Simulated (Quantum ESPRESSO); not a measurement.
**EuS under changes of volume**

One of the cells (26.424 Å³/atom); the others are scaled copies at fixed shape and fractional positions:

```xyz
2
Lattice="0.0000 2.9785 2.9785 2.9785 0.0000 2.9785 2.9785 2.9785 0.0000" Properties=species:S:1:pos:R:3 pbc="T T T"
Eu    0.0000    0.0000    0.0000
S     2.9785    2.9785    2.9785
```

* Program: Quantum ESPRESSO 7.5
* Functional: PBEsol
* Potentials or basis: SSSP 1.3 efficiency PBE
* Cutoff: 748 eV
* Density cutoff: 5987 eV
* k mesh: 8 × 8 × 8
* Occupations: fermi-dirac, width 0.05 eV
* Spin: collinear spin, ferromagnetic start
* Starting moments: [7.0, 0.0] μB

```tsv
volume (Å³/atom)	energy over the lowest point (meV/atom)	pressure (GPa)	moment (μB per cell)
24.838	0.00	-3.6	6.94
25.367	13.08	-4.5	6.95
25.895	29.11	-5.3	6.96
26.424	?	?	?
26.952	68.73	-6.7	6.97
27.481	91.68	-7.3	6.98
28.009	116.38	-7.7	6.98
```

Q: What does the run at 26.424 Å³/atom give?

A: Energy over the lowest point 47.77 meV/atom; pressure -6.1 GPa; moment 6.97 μB per cell.

Worked out: A Birch-Murnaghan fit of order 3 (a polynomial in V^(-2/3)) to the other rows has no minimum within the range. It gives 47.79 meV/atom at 26.424 Å³/atom, against the run's 47.77, and -dE/dV = -6.0 GPa, against -6.1. A straight line through the other rows of the moment, of slope 0.0128 μB per Å³/atom, gives 6.96 μB, against the run's 6.97.

Energies are extrapolated to zero smearing.

Caveats: the potentials were made for another functional, which shifts forces and pressure; a cell with one magnetic atom can't hold antiferromagnetic order, which such compounds often take; without U or exact exchange the f levels are misplaced, which can close gaps and shift moments and volumes.

Timing: 7 timed runs behind this (PBEsol single point; inputs of 2 atoms) took 2.2 to 3.6 min of wall time each (median 2.9 min), on 2 MPI ranks of Intel Xeon Platinum 8375C (Ice Lake). Launch command: `OMP_NUM_THREADS=1 mpirun -n 2 pw.x -nk 2 -in pw.in > pw.out`. The hosts were shared, so the times are rough.
